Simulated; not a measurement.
## NiPt: relaxation of cell and atoms with r2SCAN

NiPt:

```
Pt Ni
1.0
     2.70994    0.00000    0.00000
     0.00000    2.70994    0.00000
     0.00000    0.00000    3.57832
Pt Ni
1 1
Direct
  0.00000 0.00000 0.00000
  0.50000 0.50000 0.50000
```

The cell comes from a database or a generator and needn't be the stable form of this composition.

```
Program               : unnamed code
Task                  : relaxation of cell and atoms
Functional            : r2SCAN
Potentials or basis   : built-in PAW
Cutoff                : 500 eV (not typed: the program's choice for these potentials)
k mesh                : 10 × 10 × 8
Occupations           : fermi-dirac, width 0.05 eV
Spin                  : collinear spin, ferromagnetic start
Starting moments      : [0.0, 1.0] μB
Target pressure       : 30 GPa
Target pressure (GPa) : 30
```

| Item | Value |
| --- | --- |
| Relaxed volume | 11.87 Å³/atom |
| Relaxed cell | a = 2.637 Å, b = 2.637 Å, c = 3.414 Å, α = 90.00°, β = 90.00°, γ = 90.00° |
| Space group after relaxing (to 0.05 Å) | P4/mmm (No. 123) |
| Energy change on relaxing (the enthalpy is what falls) | +105.8 meV/atom |
| Ionic steps | 8 |
| Pressure after relaxing | 30.0 GPa |
| Band gap on the k mesh | none (metal or under the smearing width) |
| Net moment | 1.20 μB per cell |
| Absolute moment | 1.35 μB per cell |
| Site moments | Pt +0.40; Ni +0.86 μB |

The path:
| step | energy change (eV) | largest force (eV/Å) | volume (Å³) |
| --- | --- | --- | --- |
| 1 | 0.0000 | 0.0000 | 26.28 |
| 2 | 0.4741 | 0.0000 | 22.69 |
| 3 | 0.1703 | 0.0000 | 23.97 |
| 4 | 0.2071 | 0.0000 | 23.76 |
| 5 | 0.2092 | 0.0000 | 23.75 |
| 6 | 0.2108 | 0.0000 | 23.75 |
| 7 | 0.2116 | 0.0000 | 23.74 |
| 8 | 0.2116 | 0.0000 | 23.74 |

Final structure:
```
Pt Ni
1.0
     2.63689    0.00000    0.00000
     0.00000    2.63689    0.00000
     0.00000    0.00000    3.41445
Pt Ni
1 1
Direct
  0.00000 0.00000 0.00000
  0.50000 0.50000 0.50000
```

Levels at points of the mesh, in eV from the Fermi level:
Spin up:
```
              k point  band 16  band 17  band 18  band 19  band 20  band 21  band 22  band 23
   (0.00, 0.00, 0.00)    -1.49    -0.41    -0.35    -0.35     3.56    12.53    12.53    12.98
  (0.00, 0.00, -0.50)    -2.58    -2.58    -2.18    -1.79    -1.01    16.57    17.45    18.06
  (0.00, -0.50, 0.00)    -2.45    -2.40    -1.90     0.10     2.57    12.16    12.71    16.04
 (0.00, -0.50, -0.50)    -0.79    -0.65    -0.47    -0.37    -0.24     5.91     8.32    17.57
 (-0.50, -0.50, 0.00)    -0.38    -0.38     0.76     1.49     1.49     8.94    11.33    12.46
(-0.50, -0.50, -0.50)    -1.65    -1.12     0.77     7.88     7.88     8.05     9.16    10.34
```
Spin down:
| k point | band 13 | band 14 | band 15 | band 16 | band 17 | band 18 | band 19 | band 20 | band 21 | band 22 |
| --- | --- | --- | --- | --- | --- | --- | --- | --- | --- | --- |
| (0.00, 0.00, 0.00) | -3.06 | -2.00 | -1.49 | -0.94 | 0.35 | 0.95 | 0.95 | 3.43 | 12.54 | 12.54 |
| (0.00, 0.00, -0.50) | -2.38 | -2.27 | -2.27 | -1.68 | -0.92 | -0.92 | -0.68 | -0.54 | 16.67 | 17.52 |
| (0.00, -0.50, 0.00) | -3.03 | -2.73 | -2.15 | -1.43 | -1.30 | -0.68 | 0.75 | 2.94 | 12.33 | 13.05 |
| (0.00, -0.50, -0.50) | -3.02 | -2.10 | -0.79 | -0.58 | -0.35 | 0.55 | 0.62 | 0.72 | 6.57 | 8.69 |
| (-0.50, -0.50, 0.00) | -0.44 | -0.19 | 0.46 | 1.10 | 1.10 | 1.31 | 1.33 | 1.33 | 9.36 | 11.65 |
| (-0.50, -0.50, -0.50) | -2.45 | -2.45 | -1.37 | -1.35 | -0.19 | 1.32 | 8.24 | 8.24 | 8.28 | 9.54 |

It took 52 s on 2 threads of Intel(R) Xeon(R) 6975P-C (Granite Rapids), with other jobs on the host, peak memory 0.57 GiB.

Caveat: the magnetic or orbital state may not be the lowest; the plane-wave basis is chosen anew once the cell has moved, so the energies of steps on either side of that aren't comparable; the PAW data sets come from PBE, with cores solved anew for the run's functional, which leaves a small shift of forces and pressure. Spin-orbit coupling is left out, which matters for the levels of Pt.
